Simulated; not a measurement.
**Where the states of CaCd lie**

Space group Pm-3m (No. 221). a = 3.809 Å, b = 3.809 Å, c = 3.809 Å, α = 90.00°, β = 90.00°, γ = 90.00°
| atom | site | symmetry | x | y | z |
| --- | --- | --- | --- | --- | --- |
| Ca | 1a | m-3m | 0.0000 | 0.0000 | 0.0000 |
| Cd | 1b | m-3m | 0.5000 | 0.5000 | 0.5000 |

The runs use the primitive cell with vectors (3.809, 0.000, 0.000), (0.000, 3.809, 0.000), (0.000, 0.000, 3.809) Å, to which the k mesh refers.

Structure from Materials Project entry mp-1073 (possibly hypothetical), not relaxed further.

These are results of DFT, PBEsol, all-electron LAPW, scalar-relativistic, not measurements.

Numerical set-up: a Γ-centred 10×10×10 k mesh, Fermi–Dirac smearing of 0.05 eV, basis error target 0.5 meV/atom, no spin polarisation.

States per eV and cell, averaged over 0.4 eV, from -8.6 to 2.0 eV, with energies (bin centres) from the Fermi level; empty bins are left out. The partial columns, the largest 3 alone, are projections on Löwdin-orthogonalised atomic shells (those that the program's projection atoms carry: the occupied ones and, for some elements, an empty d or f shell; other empty shells have no column), summed over atoms of an element. Weights on diffuse s and p shells depend on that basis and aren't pure angular character.

```json
{"E (eV)": "-8.5", "total": "21.82", "Cd 4d": "21.72", "Cd 5s": "0.02", "Ca 4s": "0.04"}
{"E (eV)": "-8.1", "total": "3.18", "Cd 4d": "3.17", "Cd 5s": "0.01", "Ca 4s": "0.00"}
{"E (eV)": "-6.1", "total": "0.06", "Cd 4d": "0.00", "Cd 5s": "0.02", "Ca 4s": "0.03"}
{"E (eV)": "-5.7", "total": "0.21", "Cd 4d": "0.00", "Cd 5s": "0.10", "Ca 4s": "0.10"}
{"E (eV)": "-5.3", "total": "0.31", "Cd 4d": "0.00", "Cd 5s": "0.15", "Ca 4s": "0.14"}
{"E (eV)": "-4.9", "total": "0.40", "Cd 4d": "0.00", "Cd 5s": "0.22", "Ca 4s": "0.16"}
{"E (eV)": "-4.5", "total": "0.50", "Cd 4d": "0.00", "Cd 5s": "0.31", "Ca 4s": "0.17"}
{"E (eV)": "-4.1", "total": "0.70", "Cd 4d": "0.01", "Cd 5s": "0.50", "Ca 4s": "0.17"}
{"E (eV)": "-3.7", "total": "0.87", "Cd 4d": "0.01", "Cd 5s": "0.70", "Ca 4s": "0.13"}
{"E (eV)": "-3.3", "total": "0.78", "Cd 4d": "0.01", "Cd 5s": "0.65", "Ca 4s": "0.07"}
{"E (eV)": "-2.9", "total": "0.64", "Cd 4d": "0.00", "Cd 5s": "0.54", "Ca 4s": "0.03"}
{"E (eV)": "-2.5", "total": "0.33", "Cd 4d": "0.00", "Cd 5s": "0.24", "Ca 4s": "0.04"}
{"E (eV)": "-2.1", "total": "0.34", "Cd 4d": "0.00", "Cd 5s": "0.13", "Ca 4s": "0.16"}
{"E (eV)": "-1.7", "total": "0.45", "Cd 4d": "0.00", "Cd 5s": "0.09", "Ca 4s": "0.27"}
{"E (eV)": "-1.3", "total": "0.58", "Cd 4d": "0.00", "Cd 5s": "0.08", "Ca 4s": "0.35"}
{"E (eV)": "-0.9", "total": "0.88", "Cd 4d": "0.01", "Cd 5s": "0.09", "Ca 4s": "0.46"}
{"E (eV)": "-0.5", "total": "1.65", "Cd 4d": "0.01", "Cd 5s": "0.11", "Ca 4s": "0.50"}
{"E (eV)": "-0.1", "total": "1.47", "Cd 4d": "0.00", "Cd 5s": "0.10", "Ca 4s": "0.20"}
{"E (eV)": "0.3", "total": "1.21", "Cd 4d": "0.00", "Cd 5s": "0.06", "Ca 4s": "0.10"}
{"E (eV)": "0.7", "total": "1.08", "Cd 4d": "0.00", "Cd 5s": "0.05", "Ca 4s": "0.06"}
{"E (eV)": "1.1", "total": "1.11", "Cd 4d": "0.00", "Cd 5s": "0.04", "Ca 4s": "0.04"}
{"E (eV)": "1.5", "total": "1.25", "Cd 4d": "0.00", "Cd 5s": "0.03", "Ca 4s": "0.05"}
{"E (eV)": "1.9", "total": "1.31", "Cd 4d": "0.00", "Cd 5s": "0.06", "Ca 4s": "0.19"}
```

Question: Where is the centre of the filled Cd 4d states between -14 eV and the top of the filled states?

Answer: -8.38 eV from the Fermi level.

The run behind this (2 atoms in its input) needed 15 s of wall time on one thread (processor not recorded). The program was a development build.
